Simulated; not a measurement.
# Pb (P6_3/mmc) in the unnamed code: further runs

The runs below take Pb through single point, equation of state, with HSE06.

Program: the unnamed code. These are calculated values, not measurements. Logs are shortened: lines on timing, memory, paths and dates and some standing lists are left out, and cuts for length are marked.

### Step 1. Starting point

Symmetry: P6_3/mmc, No. 194, hexagonal system. The conventional cell has a = 3.480 Å, b = 3.480 Å, c = 5.590 Å, α = 90.00°, β = 90.00°, γ = 120.00°. Pb (site symmetry -6m2) has 12 Pb at 3.44 to 3.48 Å as nearest neighbours.

This isn't the form of Pb at room conditions, which is fcc.

### Step 2. Single point, HSE06, 27.55 Å³/atom (volume scaled by 0.94)

Contents of input:

```
crystal:
  lattice:
    - [3.4089596583, 0.0, 0.0]
    - [-1.7044798292, 2.9522456646, 0.0]
    - [0.0, 0.0, 5.4758863477]
  atoms:
    - { symbol: Pb, position: [0.6666666667, 0.3333333333, 0.75] }
    - { symbol: Pb, position: [0.3333333333, 0.6666666667, 0.25] }
hamiltonian:
  xc: hse06
  pseudopotentials: { kind: paw }
kpoints:
  mp_grid: { grid: [6, 6, 4] }
scf:
  occupations: { method: fermi_dirac, width: 0.05 }
output:
  forces: true
  stress: true
  eigenvalues: true
  write_density: true
  write_potential: true
  elf: true
  volumetric_format: npy
```

Potentials or basis: unnamed-code PAW.

Standard output:

```text
Warning: output.stress: scf.convergence.dr2_threshold = 1e-7 eV (the SCF's general default) is looser than the 2e-10 eV advised for a printed stress (1e-10 eV for each atom of the cell: 2). What an SCF threshold leaves in a stress goes as its square root, and in the free energy as the threshold itself, and one threshold admits the most on a small cell: of the crystals measured, under no hybrid functional and no lock of the moments, on runs that ended without the residual-converged pass, on stresses that held no estimate of that error, the worst erred by over 100 MPa in a component at 1e-7 eV an atom and by under 5 at 1e-10. Set scf.convergence.dr2_threshold to 2e-10 eV or tighter. The threshold is an SCF's pass mark: one that does not reach it within its budget of iterations ends unconverged, or closes short of it on a stop that the run arms, and scf.convergence.dr2_threshold's page says what that costs each kind of run
Warning: output.stress: scf.exx.energy_threshold = 1e-6 eV is looser than the 2e-8 eV advised for a stress under a hybrid functional (1e-8 eV for each atom of the cell: 2). Every SCF of the exchange loop can meet its threshold on dr2 while the loop round them stops early: no threshold on dr2 bounds what that leaves in the stress. Set scf.exx.energy_threshold to 2e-8 eV or tighter. The threshold is the loop's pass mark: a loop that does not reach it within its budget of cycles ends unconverged, and scf.exx.energy_threshold's page has the law
GPUs: using 1 of 1 available (devices: 1).
Engine: dft, x86_64-unknown-linux-gnu
Pseudopotentials: kind: paw
Pseudopotential: Pb, paw, valence charge 14, recommended cutoff 420 eV (normal), Pb.paw
Functional definition: HSE06
  parameter a = 0.25
  parameter omega = 0.11/bohr
  exchange = pbe_x - a*pbe_x_sr(omega) + a*exact_x_sr(omega)
  correlation = pbe_c
device memory: the entry about to start is reckoned to put 0.6 GiB on a device that reports 69.2 GiB free (of which the cap on the GPU budget leaves the run 18.0 GiB)
GPU FFT provider: cuFFT
GPU libraries: cuBLAS 13.8.2, cuFFT 12.4.0, cuSOLVER 12.3.4
Crystal: 2 atoms, lattice volume = 55.110 Å³
Basis set: ecut = 420 eV, 1087 PW (Γ), exchange–correlation on 48×48×80 points (8 copies of the dense FFT grid, shifted against one another)
Bands: 18, of which v1, the nominal top of the filled ones, is band 14 counted from 1 (13 counted from 0)
Symmetry: 24 space group operations
Space group: P63/mmc (ITA 194), of the structure as read, at distance tolerance 3.8e-5 Å
k-points: 21 of 144
Non-local potential: Pb, projectors of the file, l = 0: 2, l = 1: 2, l = 2: 2, l = 3: 2
PAW form: soft (Blöchl's): semilocal exchange-correlation on the pseudo side does not see the compensation charge
PAW frozen core: Pb, regenerated for the run's functional, and the local potential with it (the file was generated under x = pbe(κ = 0.804, μ = 0.2195149727645171), c = pbe(β = 0.06672455060314922))
PAW one-centre angular grid: Pb, 590 points (default); XC on 64 Gauss nodes
Initial density: superposition of atomic densities (neutral atoms: chi_scale 0, normalization atom), corrected by the library's trained network
Initial wavefunctions: pseudopotential atomic-orbital guess
GPU buffer pool allocated for 23040 grid points (all kernels)
GPU transforms: local potential and band sums: pruned to the plane-wave sphere, on 24×24×40
Functional: x = pbe(κ = 0.804, μ = 0.2195149727645171), c = pbe(β = 0.06672455060314922), warm-up for x = pbe(κ = 0.804, μ = 0.2195149727645171) + 0.25 (exact − pbe) at short range (hse, ω = 0.20786987370883472 Å⁻¹), c = pbe(β = 0.06672455060314922); HSE06 as pw.x's `hse` composes it (authors' and Libxc's form: `xc: wpbeh`)
SCF iter   1: F=—  HF=-23812.525720 eV  |F-HF|=—  |Δ(HF+E_count)|=         —  Δρ=1.29e-3  dr2=1.05e-3  ethr=1.77e-3  ⟨swp⟩=6.0  Hψ=1553  notcnv=0
preconditioner: auto → Kerker (q_TF=auto, 2.437 Å⁻¹)  [metal: Δε(μ)=0.058 eV  Ē_g=17.203 eV  σ=0.050 eV  W_gap=0.28  n_scr=22 (ndim 8)  ℏωp=26.5 eV  f_vac=0.000  D(μ)=2.84/eV (n_scr^D=22)]
SCF iter   2: F=—  HF=-23812.526139 eV  |F-HF|=—  |Δ(HF+E_count)|=   4.18e-4  Δρ=8.41e-4  dr2=5.16e-4  ethr=3.76e-6  ⟨swp⟩=4.9  Hψ=1101  notcnv=0  defer=1
iter 3 solved again at ethr=7.87e-8 eV; its pass at ethr=1.84e-6 eV (dr2=2.20e-5 eV) is discarded
SCF iter   3: F=—  HF=-23812.526095 eV  |F-HF|=—  |Δ(HF+E_count)|=   4.40e-5  Δρ=1.48e-4  dr2=1.73e-5  ethr=7.87e-8  ⟨swp⟩=4.1  Hψ=1608  notcnv=0
eigensolver tolerance schedule: the retry pair's looser diagonalisation over-reported the residual by 0.27 of it (diagonalisation noise at 0.29 of the residual, at the tolerance the schedule requests for it); recorded, not acted on — ethr = c·dr2/N_el stays at c = 1.0e-1
SCF iter   4: F=—  HF=-23812.526095 eV  |F-HF|=—  |Δ(HF+E_count)|=   4.32e-7  Δρ=3.88e-5  dr2=9.52e-7  ethr=6.18e-8  ⟨swp⟩=2.5  Hψ=686  notcnv=0
SCF iter   5: F=—  HF=-23812.526096 eV  |F-HF|=—  |Δ(HF+E_count)|=   7.32e-7  Δρ=1.04e-5  dr2=6.14e-8  ethr=3.40e-9  ⟨swp⟩=4.0  Hψ=918  notcnv=0
SCF iter   6: F=—  HF=-23812.526096 eV  |F-HF|=—  |Δ(HF+E_count)|=   8.07e-9  Δρ=2.50e-6  dr2=3.11e-9  ethr=2.19e-10  ⟨swp⟩=3.7  Hψ=938  notcnv=0
SCF iter   7: F=-23812.526096 eV  HF=-23812.526096 eV  |F-HF|=7.28e-12  |Δ(HF+E_count)|=  6.80e-10  Δρ=8.23e-7  dr2=2.27e-10  ethr=1.11e-11  ⟨swp⟩=3.8  Hψ=992  notcnv=0
SCF 1 converged in 7 iterations: F = -23812.526096 eV  dr2 = 2.27e-10
device memory: the entry about to start is reckoned to put 1.1 GiB on a device that reports 69.1 GiB free (of which the cap on the GPU budget leaves the run 18.0 GiB)
GPU FFT provider: cuFFT
GPU libraries: cuBLAS 13.8.2, cuFFT 12.4.0, cuSOLVER 12.3.4
Initial density: handed on by an earlier stage of this run
Initial wavefunctions: those handed on with the density
GPU buffer pool allocated for 23040 grid points (all kernels)
GPU transforms: local potential and band sums: pruned to the plane-wave sphere, on 24×24×40
Functional: x = pbe(κ = 0.804, μ = 0.2195149727645171) + 0.25 (exact − pbe) at short range (hse, ω = 0.20786987370883472 Å⁻¹), c = pbe(β = 0.06672455060314922); HSE06 as pw.x's `hse` composes it (authors' and Libxc's form: `xc: wpbeh`)
Exchange kernel: α = 0.2500, screened, ω = 0.2079 Å⁻¹, Wigner–Seitz truncation, v(0) = 1045.5613 eV·Å³, q-mesh 6×6×4, nearest image of the exchange supercell L = 20.45 Å, pair-density grid 15×15×24, without the augmentation charges, whose exchange is taken in its separable form by FFT convolution over the k-point mesh (sized by the pseudopotential files, 20×20×40 at the most), smooth part of the exact exchange by density-matrix convolution in up to 2.69 GiB of GPU memory as planned if the GPU has room (build and FFT work areas not counted)
Frozen-core exchange: fock
iter 1 solved again at ethr=5.62e-5 eV; its pass at ethr=1.00e-1 eV (dr2=1.57e-2 eV) is discarded
SCF iter   1: F=—  HF=-23819.837939 eV  |F-HF|=—  |Δ(HF+E_count)|=         —  Δρ=6.98e-3  dr2=1.70e-2  ethr=5.62e-5  ⟨swp⟩=5.0  Hψ=2076  notcnv=0
preconditioner: auto → Kerker (q_TF=auto, 2.437 Å⁻¹)  [metal: Δε(μ)=0.049 eV  Ē_g=19.172 eV  σ=0.050 eV  W_gap=0.24  n_scr=22 (ndim 8)  ℏωp=26.5 eV  f_vac=0.000  D(μ)=2.68/eV (n_scr^D=22)]
SCF iter   2: F=—  HF=-23819.834967 eV  |F-HF|=—  |Δ(HF+E_count)|=   2.97e-3  Δρ=3.64e-3  dr2=5.82e-3  ethr=5.51e-5  ⟨swp⟩=2.0  Hψ=672  notcnv=0
SCF iter   3: F=—  HF=-23819.833392 eV  |F-HF|=—  |Δ(HF+E_count)|=   1.57e-3  Δρ=1.59e-4  dr2=3.70e-4  ethr=1.53e-5  ⟨swp⟩=3.4  Hψ=1024  notcnv=0
SCF iter   4: F=—  HF=-23819.837368 eV  |F-HF|=—  |Δ(HF+E_count)|=   3.98e-3  Δρ=8.49e-4  dr2=2.01e-4  ethr=5.32e-8  ⟨swp⟩=5.0  Hψ=1622  notcnv=0
SCF iter   5: F=—  HF=-23819.837326 eV  |F-HF|=—  |Δ(HF+E_count)|=   4.16e-5  Δρ=1.09e-4  dr2=1.43e-5  ethr=5.32e-8  ⟨swp⟩=3.9  Hψ=1011  notcnv=0
SCF iter   6: F=-23819.837392 eV  HF=-23819.837393 eV  |F-HF|=6.73e-7  |Δ(HF+E_count)|=   6.63e-5  Δρ=9.18e-5  dr2=3.02e-6  ethr=1.86e-8  ⟨swp⟩=4.3  Hψ=1093  notcnv=0
SCF 2 stopped early in 6 iterations: F = -23819.837392 eV  dr2 = 3.02e-6
hybrid outer 1: dexx = +4.389e-3 eV, tail = 1.69e-5 eV
GPU FFT provider: cuFFT
GPU libraries: cuBLAS 13.8.2, cuFFT 12.4.0, cuSOLVER 12.3.4
GPU buffer pool allocated for 23040 grid points (all kernels)
GPU transforms: local potential and band sums: pruned to the plane-wave sphere, on 24×24×40
Exchange kernel: α = 0.2500, screened, ω = 0.2079 Å⁻¹, Wigner–Seitz truncation, v(0) = 1045.5613 eV·Å³, q-mesh 6×6×4, nearest image of the exchange supercell L = 20.45 Å, pair-density grid 15×15×24, without the augmentation charges, whose exchange is taken in its separable form by FFT convolution over the k-point mesh (sized by the pseudopotential files, 20×20×40 at the most), smooth part of the exact exchange by density-matrix convolution in up to 2.69 GiB of GPU memory as planned if the GPU has room (build and FFT work areas not counted)
Frozen-core exchange: fock
SCF iter   1: F=—  HF=-23819.837293 eV  |F-HF|=—  |Δ(HF+E_count)|=         —  Δρ=2.16e-5  dr2=2.93e-7  ethr=3.02e-7  ⟨swp⟩=4.7  Hψ=906  notcnv=0
preconditioner: auto → Kerker (q_TF=auto, 2.437 Å⁻¹)  [metal: Δε(μ)=0.045 eV  Ē_g=19.109 eV  σ=0.050 eV  W_gap=0.22  n_scr=22 (ndim 8)  ℏωp=26.5 eV  f_vac=0.000  D(μ)=2.68/eV (n_scr^D=22)]
SCF iter   2: F=—  HF=-23819.837293 eV  |F-HF|=—  |Δ(HF+E_count)|=   2.89e-7  Δρ=9.64e-6  dr2=4.97e-8  ethr=9.33e-10  ⟨swp⟩=4.4  Hψ=1160  notcnv=0
SCF iter   3: F=-23819.837293 eV  HF=-23819.837293 eV  |F-HF|=8.51e-10  |Δ(HF+E_count)|=   1.72e-7  Δρ=3.61e-6  dr2=4.92e-9  ethr=6.10e-11  ⟨swp⟩=4.9  Hψ=1170  notcnv=0
SCF 3 converged in 3 iterations: F = -23819.837293 eV  dr2 = 4.92e-9
  Residual-converged pass: ⟨swp⟩=3.0  Hψ=754  notcnv=0  max |occ|·‖R‖ = 2.4e-6 eV (tolerance 2.4e-6 eV)  dr2=4.92e-9  dr2_onsite=8.76e-10  max |Δocc| = 3.5e-12
hybrid outer 2: dexx = +1.910e-7 eV, tail = 1.45e-8 eV, Δε = 2.85e-3 eV (about 1.30e-4 eV left of the loop's levels)
hybrid SCF converged: 2 outer / 9 inner (+7 warm-up), last move |dexx| = 1.91e-7 eV, tail = 1.45e-8 eV
Stability not checked: this state was not tested for a lower state beside it, because the functional holds exact exchange (a hybrid, or Hartree-Fock), whose exchange loop this test does not read (fock_operator; see scf.lower_state_search)
Free energy (F): -23819.837293 eV
Frozen-core exchange: fock
Harris-Foulkes:  -23819.837293 eV  (|F-HF|=8.51e-10)
Internal energy: -23819.816961 eV  (E = F + TS)
E sigma→0 (E₀):  -23819.827127 eV
Entropy (-TS):   -0.020332 eV (-10.166 meV/atom)
Fermi energy:    12.332902 eV
--- Per-component energies (eV) ---
  E_band       = -80.447100
  E_kinetic    = 580.422095
  E_local      = -1902.460284  (includes V_loc(G=0)·N_el)
  E_nonlocal   = 699.263666
  E_hartree    = 765.820184
  E_xc         = -352.177053
  E_vxc        = -212.822462  (∫ρ·V_xc dr)
  E_exx        = -62.797250  (= α·E_x^exact, valence–valence)
  E_paw        = -20849.912703  (= ΣΔE_a)
  E_vpaw       = -650.897117  (= ΣTr[D̂ρ^β])
  E_aug_tail   = 0.000097  (compensation charges beyond the density's cutoff)
  E_ewald      = -2698.637536
  E_core_change = 0.661823  (= ΣΔE_core)
  E_smearing   = -0.020332  (= −TS)
  E_closure    = 0.000000  (closes the sum)
  Σ components = -23819.837293   (vs F -23819.837293, Δ=-3.64e-12)
--- Forces (eV/Å), atoms counted from 1 ---
  atom   1  Pb    -0.00000000     0.00000000     0.00000000
  atom   2  Pb     0.00000000     0.00000000    -0.00000000
  max |Σ_I F_I| component: 6.48e-17 eV/Å
--- Stress (GPa, compression-positive) ---
        6.922924       0.000000       0.000000
        0.000000       6.922924       0.000000
        0.000000       0.000000       5.444388
  P = ⅓ Tr σ = 6.4301 GPa (64.301 kbar)
--- Band table (eV; the first three rows and the last of 21) ---
  k-point 0: bands = ["-6.8188", "-6.7400", "-6.7260", "-6.7260", "-6.6933", "-6.6933", "-6.6393", "-6.6393", "-6.3964", "-6.3964", "-1.4763", "3.5223", "7.0937", "18.9097", "18.9097", "21.0915", "21.0915", "21.9002"]
  k-point 1: bands = ["-6.8017", "-6.7511", "-6.7511", "-6.7449", "-6.7141", "-6.7141", "-6.5737", "-6.5737", "-6.4159", "-6.4159", "-1.0960", "1.9261", "9.4938", "18.3929", "19.2029", "19.2029", "20.7717", "20.7717"]
  k-point 2: bands = ["-6.7672", "-6.7672", "-6.7484", "-6.7484", "-6.7484", "-6.7484", "-6.4791", "-6.4791", "-6.4791", "-6.4791", "0.0572", "0.0572", "13.6819", "13.6819", "19.9634", "19.9634", "19.9634", "19.9634"]
  k-point 20: bands = ["-6.8131", "-6.8131", "-6.6555", "-6.6555", "-6.5808", "-6.5808", "-6.5677", "-6.5677", "-6.3862", "-6.3862", "4.7646", "4.7646", "9.1257", "9.1257", "10.4203", "10.4203", "18.5095", "18.5095"]
```

Run time: 14 s. Hardware: 1 × NVIDIA H100 80GB HBM3 with 2 threads of AMD EPYC 7R13 (Zen 3), shared host; peak memory 2.1 GiB.

Results:

- Free energy: -23819.8373 eV
- Pressure: 6.4 GPa
- Band gap on the k mesh: none (metal or under the smearing width)

Caveat: the PAW data sets come from PBE, with cores solved anew for the run's functional, which leaves a small shift of forces and pressure; the thresholds are loose for stress.

### Step 3. Single point, HSE06, 28.14 Å³/atom (volume scaled by 0.96)

input: that of step 2 with these lines changed.

```diff
@@ -2,5 +2,5 @@
   lattice:
-    - [3.4089596583, 0.0, 0.0]
-    - [-1.7044798292, 2.9522456646, 0.0]
-    - [0.0, 0.0, 5.4758863477]
+    - [3.4329672075, 0.0, 0.0]
+    - [-1.7164836037, 2.9730368121, 0.0]
+    - [0.0, 0.0, 5.5144501982]
   atoms:
@@ -19,5 +19 @@
   eigenvalues: true
-  write_density: true
-  write_potential: true
-  elf: true
-  volumetric_format: npy
```

Potentials or basis: unnamed-code PAW.

Run time: 19 s. Hardware: 1 × NVIDIA H100 80GB HBM3 with 2 threads of AMD EPYC 7R13 (Zen 3), shared host; peak memory 2.3 GiB.

Results (log left out):

```
Free energy            : -23819.8799 eV
Pressure               : 5.2 GPa
Band gap on the k mesh : none (metal or under the smearing width)
```

Caveat: the PAW data sets come from PBE, with cores solved anew for the run's functional, which leaves a small shift of forces and pressure; the thresholds are loose for stress.

### Step 4. Single point, HSE06, 28.73 Å³/atom (volume scaled by 0.98)

input: that of step 3 with these lines changed.

```diff
@@ -2,5 +2,5 @@
   lattice:
-    - [3.4329672075, 0.0, 0.0]
-    - [-1.7164836037, 2.9730368121, 0.0]
-    - [0.0, 0.0, 5.5144501982]
+    - [3.4566435916, 0.0, 0.0]
+    - [-1.7283217958, 2.9935411621, 0.0]
+    - [0.0, 0.0, 5.552482091]
   atoms:
```

Wall time 18 s (1 × NVIDIA H100 80GB HBM3 with 2 threads of AMD EPYC 7R13 (Zen 3), shared host); peak memory 2.3 GiB.

It converged, with:

```
Free energy            : -23819.9140 eV
Pressure               : 4.1 GPa
Band gap on the k mesh : none (metal or under the smearing width)
```

Caveat: the PAW data sets come from PBE, with cores solved anew for the run's functional, which leaves a small shift of forces and pressure; the thresholds are loose for stress.

### Step 5. Single point, HSE06, 29.31 Å³/atom

input: that of step 4 with these lines changed.

```diff
@@ -2,5 +2,5 @@
   lattice:
-    - [3.4566435916, 0.0, 0.0]
-    - [-1.7283217958, 2.9935411621, 0.0]
-    - [0.0, 0.0, 5.552482091]
+    - [3.48, 0.0, 0.0]
+    - [-1.74, 3.0137684052, 0.0]
+    - [0.0, 0.0, 5.59]
   atoms:
```

Run time: 15 s. Hardware: 1 × NVIDIA H100 80GB HBM3 with 2 threads of AMD EPYC 7R13 (Zen 3), shared host; peak memory 2.3 GiB.

The run converged. Its results:

* Free energy: -23819.9401 eV
* Pressure: 3.0 GPa
* Band gap on the k mesh: none (metal or under the smearing width)

Caveat: the PAW data sets come from PBE, with cores solved anew for the run's functional, which leaves a small shift of forces and pressure; the thresholds are loose for stress.

### Step 6. Single point, HSE06, 29.90 Å³/atom (volume scaled by 1.02)

input: that of step 5 with these lines changed.

```diff
@@ -2,5 +2,5 @@
   lattice:
-    - [3.48, 0.0, 0.0]
-    - [-1.74, 3.0137684052, 0.0]
-    - [0.0, 0.0, 5.59]
+    - [3.5030470293, 0.0, 0.0]
+    - [-1.7515235146, 3.033727718, 0.0]
+    - [0.0, 0.0, 5.6270209464]
   atoms:
```

Potentials or basis: unnamed-code PAW.

Wall time 14 s (1 × NVIDIA H100 80GB HBM3 with 2 threads of AMD EPYC 7R13 (Zen 3), shared host); peak memory 2.3 GiB.

It converged, with:

- Free energy: -23819.9585 eV
- Pressure: 2.0 GPa
- Band gap on the k mesh: none (metal or under the smearing width)

Caveat: the PAW data sets come from PBE, with cores solved anew for the run's functional, which leaves a small shift of forces and pressure; the thresholds are loose for stress.

### Step 7. Single point, HSE06, 30.49 Å³/atom (volume scaled by 1.04)

input: that of step 6 with these lines changed.

```diff
@@ -2,5 +2,5 @@
   lattice:
-    - [3.5030470293, 0.0, 0.0]
-    - [-1.7515235146, 3.033727718, 0.0]
-    - [0.0, 0.0, 5.6270209464]
+    - [3.5257947253, 0.0, 0.0]
+    - [-1.7628973626, 3.0534278007, 0.0]
+    - [0.0, 0.0, 5.6635610674]
   atoms:
```

Wall time 13 s (1 × NVIDIA H100 80GB HBM3 with 2 threads of AMD EPYC 7R13 (Zen 3), shared host); peak memory 2.3 GiB.

The run converged. Its results:

```yaml
Free_energy: -23819.9694 eV
Pressure: 1.0 GPa
Band_gap_on_the_k_mesh: none (metal or under the smearing width)
```

Caveat: the PAW data sets come from PBE, with cores solved anew for the run's functional, which leaves a small shift of forces and pressure; the thresholds are loose for stress.

### Step 8. Single point, HSE06, 31.07 Å³/atom (volume scaled by 1.06)

input: that of step 7 with these lines changed.

```diff
@@ -2,5 +2,5 @@
   lattice:
-    - [3.5257947253, 0.0, 0.0]
-    - [-1.7628973626, 3.0534278007, 0.0]
-    - [0.0, 0.0, 5.6635610674]
+    - [3.548252622, 0.0, 0.0]
+    - [-1.774126311, 3.0728769098, 0.0]
+    - [0.0, 0.0, 5.6996356773]
   atoms:
```

It took 13 s on 1 × NVIDIA H100 80GB HBM3 with 2 threads of AMD EPYC 7R13 (Zen 3), shared host; peak memory 2.2 GiB.

The run converged. Its results:

- Free energy: -23819.9735 eV
- Pressure: 0.1 GPa
- Band gap on the k mesh: none (metal or under the smearing width)

Caveat: the PAW data sets come from PBE, with cores solved anew for the run's functional, which leaves a small shift of forces and pressure; the thresholds are loose for stress.

### Step 9. Equation of state, HSE06

Potentials or basis: unnamed-code PAW.

No new run: the results of the series are fitted here.

Results:

```
Equilibrium volume                        : 31.14 Å³/atom (rough: see the caveat)
Bulk modulus at fixed shape and positions : 48 GPa (rough)
```

Energy against volume, from the lowest point:
| volume (Å³/atom) | energy (meV/atom) |
| --- | --- |
| 27.555 | 68.12 |
| 28.141 | 46.81 |
| 28.727 | 29.75 |
| 29.314 | 16.71 |
| 29.900 | 7.54 |
| 30.486 | 2.06 |
| 31.073 | 0.00 |

Caveat: the fit is doubtful: noisy points or a state that changes with volume; the minimum lies near or beyond the end of the volumes run; the cell was scaled at fixed shape and fractional positions, which overstates the stiffness of a crystal with free parameters, most of all of layers and chains; the PAW data sets were made with another functional, which shifts forces and pressure a little.
